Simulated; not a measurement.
An input (plane waves, PAW) for GdCu2 that has something wrong with it:

```yaml
crystal:
  lattice:
    - [-1.1493787, 1.83434473, 1.95011997]
    - [1.1493787, -1.83434473, 1.95011997]
    - [1.1493787, 1.83434473, -1.95011997]
  atoms:
    - { symbol: Cu, position: [0.88642927925, 0.334699553975, 0.551729725275] }
    - { symbol: Cu, position: [0.11357072075, 0.665300446025, 0.448270274725] }
    - { symbol: Cu, position: [0.7170301713, 0.665300446025, 0.051729725275] }
    - { symbol: Cu, position: [0.2829698287, 0.334699553975, 0.948270274725] }
    - { symbol: Gd, position: [0.7076529824, 0.9576529824, 0.75], spin: 7.0 }
    - { symbol: Gd, position: [0.2923470176, 0.0423470176, 0.25], spin: 7.0 }
basis:
  ecutwfc: 420
  ecutrho_ratio: 4
kpoints:
  mp_grid: { grid: [8, 8, 8] }
hamiltonian:
  xc: pbe
  hubbard: { sites: [{ species: Gd, l: f, u_eff: 6.0 }] }
scf:
  occupations: { method: gaussian, width: 0.05 }
  max_iter: 60
output:
  forces: true
  stress: true
magnetization:
  spin_polarized: true
```

Launched as:
```sh
dft run input.yaml --threads 4 --pin off --max-ram 7168MiB --backend cpu --events-out ev --progress --plain --runs-dir out
```

What the program printed:

SCF trace (energy estimate counted from the last row):
```
iteration  ΔE (eV)  density residual (eV)  M (μB)
        1  170.171                 4.89e1  11.621
        2  185.509                 1.21e1  12.331
        3  136.783                 1.76e0  12.788
        4   68.258                 3.32e0  12.531
        5   41.363                 3.07e0  11.535
        6   35.632                 4.06e0  11.038
        7   43.367                5.63e-1  11.169
        8   12.622                6.65e-1   8.973
        9    2.637                4.61e-1   7.012
       10    2.348                5.03e-1   6.934
       11    1.132                1.37e-1   6.663
        …        …                      …       …
       23  1.6e-05                5.72e-6   6.151
       24  1.0e-06                1.38e-7   6.152
       25    0.000                1.65e-8   6.153
       26    0.000                3.16e-8   6.152
```

```
SCF 1 converged in 26 iterations: F = -44671.850878 eV  dr2 = 3.16e-8
SCF converged after 26 iterations
Magnetization: 6.1523 μB (59.0762 up, 52.9238 down)
Absolute magnetization: 6.3862 μB (∫|ρ↑−ρ↓|, with the PAW one-centre terms)
Per-site moments (μB) at R_I (Å): [(0.05491, 0.54687), (0.05491, 0.54687), (0.05491, 0.54687), (0.05491, 0.54687), (2.75942, 0.65301), (2.75942, 0.65301)]
Free energy (F): -44671.850878 eV
E sigma→0 (E₀):  -44671.850028 eV
Entropy (-TS):   -0.001700 eV (-0.283 meV/atom)
Fermi energy:    104.637103 eV
--- Forces (eV/Å), atoms counted from 1 ---
  atom   1  Cu     0.00000000    -7.20391016     6.90292354
  atom   2  Cu     0.00000000     7.20391016    -6.90292354
  atom   3  Cu     0.00000000    -7.20391016    -6.90292354
  atom   4  Cu     0.00000000     7.20391016     6.90292354
  atom   5  Gd     0.00000000     0.00000000   -49.91746429
  atom   6  Gd     0.00000000     0.00000000    49.91746429
--- Stress (GPa, compression-positive) ---
     9262.977901       0.000000       0.000000
        0.000000    8545.860656       0.000000
        0.000000       0.000000    9138.583896
  P = ⅓ Tr σ = 8982.4742 GPa (89824.742 kbar)
```

Question: What is wrong with it?

Answer: A lattice far too small. Against the sound input: crystal.lattice: changed (the cap on iterations is only a precaution).

The run converged all the same; its pressure of 8982 GPa shows the fault against the sound run's. Its energy lies 82412 meV/atom from the sound one. Cost: 47 s on 4 threads of Arm Neoverse V2 (shared host), peak memory 0.75 GiB. The run before the change (PBE+U (U_eff = 6 eV on Gd 4f), 420 eV, 8×8×8 mesh) gave:

```tsv
run	P (GPa)	gap on the mesh (eV)	cell moment (μB)	largest force component (eV/Å)
sound	0.0	metal	14.72	0.002
spoiled	8982.5	metal	6.15	49.917
```

The two runs also differ in their start: the sound one had the moments 0.00, 0.00, 0.00, 0.00, 7.83, 7.83 μB typed, and went on from the state of an earlier run.

The chain of runs began from a structure of the Materials Project database, expanded in volume; all values here are this work's own. Such entries can be computed or ordered models and not known phases.

Of that run: The run wasn't fully tested for a lower electronic state.
